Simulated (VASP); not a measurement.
# InAs (P6_3mc) in VASP: notebook

The runs below take InAs through electron localisation function, single point, relaxation of cell and atoms, with LDA, PBE, optB88-vdW, BEEF-vdW.

All numbers are computed with VASP 6.6.1; they aren't measurements. Logs are shortened: lines on timing, memory, paths and dates and some standing lists are left out, and cuts for length are marked.

### 1 The crystal as given

The structure is hexagonal, space group P6_3mc (No. 186). The conventional cell has a = 4.311 Å, b = 4.311 Å, c = 7.089 Å, α = 90.00°, β = 90.00°, γ = 120.00°. In (site symmetry 3m) is surrounded by 4 As at 2.64 to 2.65 Å. As (site symmetry 3m) has 4 In at 2.64 to 2.65 Å as nearest neighbours.

Measurements of this composition are mostly on another form, of space group No. 216.

### 2 Electron localisation function, LDA

Contents of INCAR:

```
SYSTEM = InAs
ALGO     = Normal         ! electronic algorithm
EDIFF    = 1E-7           ! SCF threshold, eV
ENCUT    = 520            ! plane-wave cutoff, eV
GGA      = CA             ! functional
ISIF     = 2              ! what is computed and relaxed
ISMEAR   = 0              ! smearing method
LASPH    = .TRUE.         ! aspherical terms in the spheres
LCHARG   = .TRUE.         ! write CHGCAR
LELF     = .TRUE.         ! ELF
LREAL    = .FALSE.        ! projectors in reciprocal space
LWAVE    = .FALSE.        ! write WAVECAR
NELM     = 100            ! most SCF steps
PREC     = Accurate       ! precision mode
SIGMA    = 0.02           ! smearing width, eV
```

Contents of KPOINTS:

```
k-points
0
G
  7 7 4
  0 0 0
```

Contents of POSCAR:

```
InAs
1.0
    4.3113997005      0.0000000000      0.0000000000
   -2.1556998503      3.7337816665      0.0000000000
    0.0000000000      0.0000000000      7.0887855800
In As
2 2
Direct
    0.3333333333      0.6666666667      0.0005881400
    0.6666666667      0.3333333333      0.5005881400
    0.3333333333      0.6666666667      0.3749118600
    0.6666666667      0.3333333333      0.8749118600
```

Potentials or basis: VASP PAW LDA potentials, release 64 (In_d, As).

On the command line:

```bash
> cat potpaw_LDA.64/In_d/POTCAR potpaw_LDA.64/As/POTCAR > POTCAR
> mpirun -np 1 vasp_std > vasp.out
```

OUTCAR:

```text
SYSTEM = InAs
   EDIFF = 1E-7
   ENCUT = 520
   GGA = CA
   ISIF = 2
   ISMEAR = 0
   LASPH = .TRUE.
   LREAL = .FALSE.
   NELM = 100
   PREC = Accurate

 ion  position               nearest neighbor table
   1  0.333  0.667  0.001-   4 2.64   4 2.64   4 2.64   3 2.65
   2  0.667  0.333  0.501-   3 2.64   3 2.64   3 2.64   4 2.65
   3  0.333  0.667  0.375-   2 2.64   2 2.64   2 2.64   1 2.65
   4  0.667  0.333  0.875-   1 2.64   1 2.64   1 2.64   2 2.65

  LATTYP: Found a hexagonal cell.
 ALAT       =     4.3113997005
 C/A-ratio  =     1.6441958697

  Lattice vectors:

 A1 = (   4.3113997005,   0.0000000000,   0.0000000000)
 A2 = (  -2.1556998503,   3.7337816665,   0.0000000000)
 A3 = (   0.0000000000,   0.0000000000,   7.0887855800)

Analysis of symmetry for initial positions (statically):
=====================================================================
 Subroutine PRICEL returns:
 Original cell was already a primitive cell.

 Routine SETGRP: Setting up the symmetry group for a
 hexagonal supercell.

 Subroutine GETGRP returns: Found 12 space group operations
 (whereof  6 operations were pure point group operations)
 out of a pool of 24 trial point group operations.

The static configuration has the point symmetry C_3v.
 The point group associated with its full space group is C_6v.

Analysis of symmetry for dynamics (positions and initial velocities):
=====================================================================
 Subroutine PRICEL returns:
 Original cell was already a primitive cell.

 Routine SETGRP: Setting up the symmetry group for a
 hexagonal supercell.

 Subroutine GETGRP returns: Found 12 space group operations
 (whereof  6 operations were pure point group operations)
 out of a pool of 24 trial point group operations.

The dynamic configuration has the point symmetry C_3v.
 The point group associated with its full space group is C_6v.

 Subroutine INISYM returns: Found 12 space group operations
 (whereof  6 operations are pure point group operations),
 and found     1 'primitive' translations

----------------------------------------------------------------------------------------

                                     Primitive cell

  volume of cell :     114.1140

  direct lattice vectors                    reciprocal lattice vectors
     4.311399700  0.000000000  0.000000000     0.231943236  0.133912490  0.000000000
    -2.155699850  3.733781667  0.000000000     0.000000000  0.267824980  0.000000000
     0.000000000  0.000000000  7.088785580     0.000000000  0.000000000  0.141067887

  length of vectors
     4.311399700  4.311399701  7.088785580     0.267824980  0.267824980  0.141067887

  position of ions in fractional coordinates (direct lattice)
     0.333333333  0.666666667  0.000588140
     0.666666667  0.333333333  0.500588140
     0.333333333  0.666666667  0.374911860
     0.666666667  0.333333333  0.874911860

  ion indices of the primitive-cell ions
   primitive index   ion index
                 1           1
                 2           2
                 3           3
                 4           4

----------------------------------------------------------------------------------------

 KPOINTS: k-points

Automatic generation of k-mesh.
 Grid dimensions read from file:
 generate k-points for:    7    7    4

 Generating k-lattice:

  Cartesian coordinates                     Fractional coordinates (reciprocal lattice)
     0.033134748  0.019130356  0.000000000     0.142857143 -0.000000000  0.000000000
     0.000000000  0.038260711  0.000000000     0.000000000  0.142857143  0.000000000
     0.000000000  0.000000000  0.035266972     0.000000000  0.000000000  0.250000000

  Length of vectors
     0.038260711  0.038260711  0.035266972

  Shift w.r.t. Gamma in fractional coordinates (k-lattice)
     0.000000000  0.000000000  0.000000000

 Subroutine IBZKPT returns following result:
 ===========================================

 Found     24 irreducible k-points:

 Following reciprocal coordinates:
            Coordinates               Weight
  0.000000  0.000000  0.000000      1.000000
  0.142857 -0.000000  0.000000      6.000000
  0.285714 -0.000000  0.000000      6.000000
  0.428571  0.000000  0.000000      6.000000
  0.142857  0.142857  0.000000      6.000000
  0.285714  0.142857  0.000000     12.000000
[... 16 lines left out ...]
  0.428571  0.142857  0.500000      6.000000
  0.285714  0.285714  0.500000      6.000000
   k-points           NKPTS =     24   k-points in BZ     NKDIM =     24   number of bands    NBANDS=     22
   number of dos      NEDOS =    301   number of ions     NIONS =      4
   total plane-waves  NPLWV =  55296
   dimension x,y,z NGX =    32 NGY =   32 NGZ =   54
   dimension x,y,z NGXF=    64 NGYF=   64 NGZF=  108
   ions per type =               2   2
   NGX,Y,Z   is equivalent  to a cutoff of  12.34, 12.34, 12.66 a.u.
   NGXF,Y,Z  is equivalent  to a cutoff of  24.68, 24.68, 25.33 a.u.
 SYSTEM =  InAs
   PREC   = accura    normal or accurate (medium, high low for compatibility)
   ISTART =      0    job   : 0-new  1-cont  2-samecut
   ICHARG =      2    charge: 1-file 2-atom 10-const
   ISPIN  =      1    spin polarized calculation?
   LNONCOLLINEAR =      F non collinear calculations
   LSORBIT =      F    spin-orbit coupling
   LASPH  =      T    aspherical Exc in radial PAW
   ENCUT  =  520.0 eV  38.22 Ry    6.18 a.u.   8.02  8.02 13.18*2*pi/ulx,y,z
   NELM   =    100;   NELMIN=  2; NELMDL= -5     # of ELM steps
   EDIFF  = 0.1E-06   stopping-criterion for ELM
   LREAL  =      F    real-space projection
   EDIFFG = 0.1E-05   stopping-criterion for IOM
   NSW    =      0    number of steps for IOM
   IBRION =     -1    ionic relax: 0-MD 1-quasi-New 2-CG
   NFREE  =      0    steps in history (QN), initial steepest desc. (CG)
   ISIF   =      2    stress and relaxation
   ISYM   =      2    0-nonsym 1-usesym 2-fastsym
   POTIM  = 0.5000    time-step for ionic-motion
   TEBEG  =    0.0;   TEEND  =   0.0 temperature during run
   PSTRESS=    0.0 pullay stress
   NELECT =      36.0000    total number of electrons
   NUPDOWN=      -1.0000    fix difference up-down
   EMIN   =  10.00;   EMAX   =-10.00  energy-range for DOS
   EFERMI =   0.00;   METHOD = LEGACY
   ISMEAR =     0;   SIGMA  =   0.02  broadening in eV -4-tet -1-fermi 0-gaus
   EFERMI_NEDOS =   21; number of points for ismear=-14 and -15
   IALGO  =     38    algorithm
   IMIX   =      4    mixing-type and parameters
     AMIX     =   0.40;   BMIX     =  1.00
     AMIX_MAG =   1.60;   BMIX_MAG =  1.00
  volume/ion in A,a.u.               =      28.53       192.52
  Fermi-wavevector in a.u.,A,eV,Ry     =   1.114455  2.106015 16.898580  1.242011
  Thomas-Fermi vector in A             =   2.251050
   LORBIT       =      0    0 simple, 1 ext, 2 COOP (PROOUT), +10 PAW based schemes
   GGA     = CA    functional components
   LHFCALC =     F    Hartree Fock is set to
   AEXX    =    0.0000 exact exchange contribution
   IVDW    =     0    specifies the selected vdW correction
   LEPSILON=     F    determine dielectric tensor
   LRPA    =     F    only Hartree local field effects (RPA)
 non-spin polarized calculation
 Gauss-broadening in eV      SIGMA  =   0.02
  energy-cutoff  :      520.00
  volume of cell :      114.11
 maximum number of plane-waves:      3091
   NGX = 17   NGY = 17   NGZ = 27

 number of electron      36.0000008 magnetization

 Free energy of the ion-electron system (eV)
  ---------------------------------------------------
  ext. energy  EPLUGINS =         0.00000000
  ---------------------------------------------------
  free energy    TOTEN  =       -17.98723330 eV

  energy without entropy =      -17.98711816  energy(sigma->0) =      -17.98717573

 E-fermi :   4.0715     XC(G=0):  -9.2722

 val. band max:        4.0714549060   @ k =   0.0000   0.0000   0.0000
 cond. band min:       4.0714550729   @ k =   0.0000   0.0000   0.0000
 fundamental gap:      0.0000001669
 Fermi energy:         4.0714549895

 k-point     1 :       0.0000    0.0000    0.0000
  band No.  band energies     occupation
      1     -10.3897      2.00000
      2     -10.2770      2.00000
      3     -10.2727      2.00000
      4     -10.2727      2.00000
      5     -10.2547      2.00000
      6     -10.2547      2.00000
[... 14 lines left out ...]
     21       7.7207      0.00000
     22       7.7207      0.00000

 k-point     2 :       0.1429   -0.0000    0.0000
  band No.  band energies     occupation
      1     -10.4002      2.00000
      2     -10.2972      2.00000
      3     -10.2701      2.00000
      4     -10.2659      2.00000
      5     -10.2460      2.00000
      6     -10.2460      2.00000
[... 14 lines left out ...]
     21       7.4488      0.00000
     22       8.0761      0.00000

 k-point     3 :       0.2857   -0.0000    0.0000
  band No.  band energies     occupation
      1     -10.4226      2.00000
      2     -10.3485      2.00000
      3     -10.2573      2.00000
      4     -10.2533      2.00000
      5     -10.2274      2.00000
      6     -10.2261      2.00000
[... 14 lines left out ...]
     21       7.8673      0.00000
     22       8.3535      0.00000
[... 476 lines left out ...]
 k-point    23 :       0.4286    0.1429    0.5000
  band No.  band energies     occupation
      1     -10.4148      2.00000
      2     -10.4148      2.00000
      3     -10.2334      2.00000
      4     -10.2334      2.00000
      5     -10.2286      2.00000
      6     -10.2286      2.00000
[... 14 lines left out ...]
     21       7.6488      0.00000
     22       7.6488      0.00000

 k-point    24 :       0.2857    0.2857    0.5000
  band No.  band energies     occupation
      1     -10.4129      2.00000
      2     -10.4129      2.00000
      3     -10.2333      2.00000
      4     -10.2333      2.00000
      5     -10.2283      2.00000
      6     -10.2283      2.00000
[... 14 lines left out ...]
     21       8.5356      0.00000
     22       8.5356      0.00000

------------------------ aborting loop because EDIFF is reached ----------------------------------------

  FORCE on cell =-STRESS in cart. coord.  units (eV):
  Direction    XX          YY          ZZ          XY          YZ          ZX
  --------------------------------------------------------------------------------------
  -------------------------------------------------------------------------------------
  Total       -1.5255192     -1.5255192     -1.5766100      0.0000000      0.0000000      0.0000000
  in kB      -21.4185074    -21.4185074    -22.1358307      0.0000000      0.0000000      0.0000000
  external PRESSURE =     -21.6576152 kB  Pullay stress =       0.0000000 kB

 VOLUME and BASIS-vectors are now :
 -----------------------------------------------------------------------------
  energy-cutoff  :      520.00
  volume of cell :      114.11
      direct lattice vectors                 reciprocal lattice vectors
     4.311399700  0.000000000  0.000000000     0.231943236  0.133912490  0.000000000
    -2.155699850  3.733781667  0.000000000     0.000000000  0.267824980  0.000000000
     0.000000000  0.000000000  7.088785580     0.000000000  0.000000000  0.141067887

 POSITION                                       TOTAL-FORCE (eV/Angst)
 -----------------------------------------------------------------------------------
     -0.00000      2.48919      0.00417        -0.000000     -0.000000      0.000596
      2.15570      1.24459      3.54856         0.000000     -0.000000      0.000596
     -0.00000      2.48919      2.65767         0.000000     -0.000000     -0.000596
      2.15570      1.24459      6.20206        -0.000000      0.000000     -0.000596
 -----------------------------------------------------------------------------------
    total drift:                               -0.000000      0.000000      0.000485

  FREE ENERGIE OF THE ION-ELECTRON SYSTEM (eV)
  ---------------------------------------------------
  free  energy   TOTEN  =       -17.9872332967 eV

  energy  without entropy=      -17.9871181559  energy(sigma->0) =      -17.98717573
```

Run time: 21 s. Hardware: 1 thread of Intel Xeon 6975P-C (Granite Rapids), shared host; peak memory 0.21 GiB.

What came out:

| Item | Value |
| --- | --- |
| Free energy | -17.9872 eV |
| Pressure | -2.2 GPa |
| Band gap on the k mesh | none (metal or under the smearing width) |

Levels at points of the mesh, in eV from the Fermi level:
```
           k point  band 15  band 16  band 17  band 18  band 19  band 20  band 21  band 22
(0.00, 0.00, 0.00)    -1.02    -0.54    -0.11     0.00     0.00     0.52     3.65     3.65
(0.00, 0.00, 0.50)    -0.57    -0.57    -0.57    -0.57     1.06     1.06     4.30     4.30
```

Caveat: this crystal is a semiconductor, whose small gap the functional closes, so the metal is an error of the method.

### 3 Single point, PBE

Contents of INCAR:

```
ALGO = Normal
EDIFF = 1E-6
ENCUT = 520
GGA = PE
ISIF = 2
ISMEAR = 0
LASPH = T
LCHARG = T
LELF = T
LREAL = F
LVHAR = T
LWAVE = F
NELM = 80
PREC = Accurate
SIGMA = 0.03
```

Contents of KPOINTS:

```
k-points
0
Gamma
  7 7 4
```

POSCAR is that of step 2.

Potentials or basis: VASP PAW PBE potentials, release 64 (In_d, As).

On the command line:

```bash
> cat potpaw_PBE.64/In_d/POTCAR potpaw_PBE.64/As/POTCAR > POTCAR
> mpirun -np 1 vasp_std > vasp.out
```

OUTCAR:

```text
EDIFF = 1E-6
   ENCUT = 520
   GGA = PE
   ISIF = 2
   ISMEAR = 0
   LASPH = T
   LREAL = F
   NELM = 80
   PREC = Accurate

 ion  position               nearest neighbor table
   1  0.333  0.667  0.001-   4 2.64   4 2.64   4 2.64   3 2.65
   2  0.667  0.333  0.501-   3 2.64   3 2.64   3 2.64   4 2.65
   3  0.333  0.667  0.375-   2 2.64   2 2.64   2 2.64   1 2.65
   4  0.667  0.333  0.875-   1 2.64   1 2.64   1 2.64   2 2.65

[... 798 lines left out ...]

  FORCE on cell =-STRESS in cart. coord.  units (eV):
  Direction    XX          YY          ZZ          XY          YZ          ZX
  --------------------------------------------------------------------------------------
  -------------------------------------------------------------------------------------
  Total        1.4523824      1.4523824      1.4028059     -0.0000000      0.0000000      0.0000000
  in kB       20.3916574     20.3916574     19.6955951     -0.0000000      0.0000000      0.0000000
  external PRESSURE =      20.1596367 kB  Pullay stress =       0.0000000 kB

 VOLUME and BASIS-vectors are now :
 -----------------------------------------------------------------------------
  energy-cutoff  :      520.00
  volume of cell :      114.11
      direct lattice vectors                 reciprocal lattice vectors
     4.311399700  0.000000000  0.000000000     0.231943236  0.133912490  0.000000000
    -2.155699850  3.733781667  0.000000000     0.000000000  0.267824980  0.000000000
     0.000000000  0.000000000  7.088785580     0.000000000  0.000000000  0.141067887

 POSITION                                       TOTAL-FORCE (eV/Angst)
 -----------------------------------------------------------------------------------
     -0.00000      2.48919      0.00417         0.000000      0.000000      0.010225
      2.15570      1.24459      3.54856        -0.000000     -0.000000      0.010225
     -0.00000      2.48919      2.65767         0.000000      0.000000     -0.010225
      2.15570      1.24459      6.20206        -0.000000      0.000000     -0.010225
 -----------------------------------------------------------------------------------
    total drift:                               -0.000000      0.000000      0.000315

  FREE ENERGIE OF THE ION-ELECTRON SYSTEM (eV)
  ---------------------------------------------------
  free  energy   TOTEN  =       -15.3708225219 eV

  energy  without entropy=      -15.3706498068  energy(sigma->0) =      -15.37073616
```

OSZICAR:

```text
N       E                     dE             d eps       ncg     rms          rms(c)
DAV:   1     0.297370519728E+03    0.29737E+03   -0.16906E+04  1056   0.181E+03
DAV:   2     0.140163324856E+02   -0.28335E+03   -0.27849E+03  1074   0.412E+02
DAV:   3    -0.148233759369E+02   -0.28840E+02   -0.28224E+02  1320   0.147E+02
DAV:   4    -0.158684469367E+02   -0.10451E+01   -0.10431E+01  1194   0.311E+01
DAV:   5    -0.159119318368E+02   -0.43485E-01   -0.43477E-01  1598   0.585E+00    0.633E+00
DAV:   6    -0.154079399349E+02    0.50399E+00   -0.11013E+00  1422   0.145E+01    0.337E+00
DAV:   7    -0.153701593685E+02    0.37781E-01   -0.47963E-01  1662   0.469E+00    0.922E-01
DAV:   8    -0.153698083497E+02    0.35102E-03   -0.55466E-02  1484   0.302E+00    0.377E-01
DAV:   9    -0.153701392644E+02   -0.33091E-03   -0.56306E-03  1606   0.119E+00    0.171E-01
DAV:  10    -0.153706701694E+02   -0.53090E-03   -0.72120E-04  1126   0.174E-01    0.744E-02
DAV:  11    -0.153708217041E+02   -0.15153E-03   -0.33676E-04  1274   0.187E-01    0.423E-02
DAV:  12    -0.153708189130E+02    0.27911E-05   -0.17791E-05  1266   0.345E-02    0.175E-02
DAV:  13    -0.153708224688E+02   -0.35558E-05   -0.20307E-05  1034   0.283E-02    0.472E-03
DAV:  14    -0.153708225219E+02   -0.53094E-07   -0.30326E-06  1050   0.145E-02
   1 F= -.15370823E+02 E0= -.15370736E+02  d E =-.172715E-03
```

Run time: 26 s. Hardware: 1 thread of Intel Xeon 6975P-C (Granite Rapids), shared host; peak memory 0.24 GiB.

What came out:

* Free energy: -15.3708 eV
* Pressure: 2.0 GPa
* Largest force: 0.010 eV/Å
* Band gap on the k mesh: none (metal or under the smearing width)

Forces on the atoms (eV/Å):
```
In   0.000  0.000  0.010
In   0.000  0.000  0.010
As   0.000  0.000 -0.010
As   0.000  0.000 -0.010
```

Caveat: this crystal is a semiconductor, whose small gap the functional closes, so the metal is an error of the method.

### 4 Single point, PBE

Contents of INCAR:

```
PREC = Accurate
ENCUT = 520
EDIFF = 1E-7
ISMEAR = 0
SIGMA = 0.013000000000000001
LREAL = F
LASPH = T
NELM = 80
ALGO = Fast
ISIF = 2
LWAVE = F
LCHARG = F
GGA = PE
```

Contents of KPOINTS:

```
regular mesh
0
Gamma
  7 7 4
```

POSCAR is that of step 3.

On the command line:

```bash
> cat potpaw_PBE.64/In_d/POTCAR potpaw_PBE.64/As/POTCAR > POTCAR
> mpirun -np 1 vasp_std > vasp.out
```

It took 64 s on 1 thread of Intel Xeon Platinum 8488C (Sapphire Rapids), shared host; peak memory 0.24 GiB.

It converged, with:

- Free energy: -15.3707 eV
- Pressure: 2.0 GPa
- Largest force: 0.010 eV/Å
- Band gap on the k mesh: none (metal or under the smearing width)

Forces on the atoms (eV/Å):
```
In   0.000  0.000  0.010
In   0.000  0.000  0.010
As   0.000  0.000 -0.010
As   0.000  0.000 -0.010
```

Levels at points of the mesh, in eV from the Fermi level:
```csv
k point,band 15,band 16,band 17,band 18,band 19,band 20,band 21,band 22
"(0.00, 0.00, 0.00)",-1.01,-0.35,-0.09,0.00,0.00,0.67,3.74,3.74
"(0.00, 0.00, 0.50)",-0.56,-0.56,-0.56,-0.56,1.21,1.21,4.37,4.38
```

Caveat: this crystal is a semiconductor, whose small gap the functional closes, so the metal is an error of the method.

(Continued in part 2 of 2.)
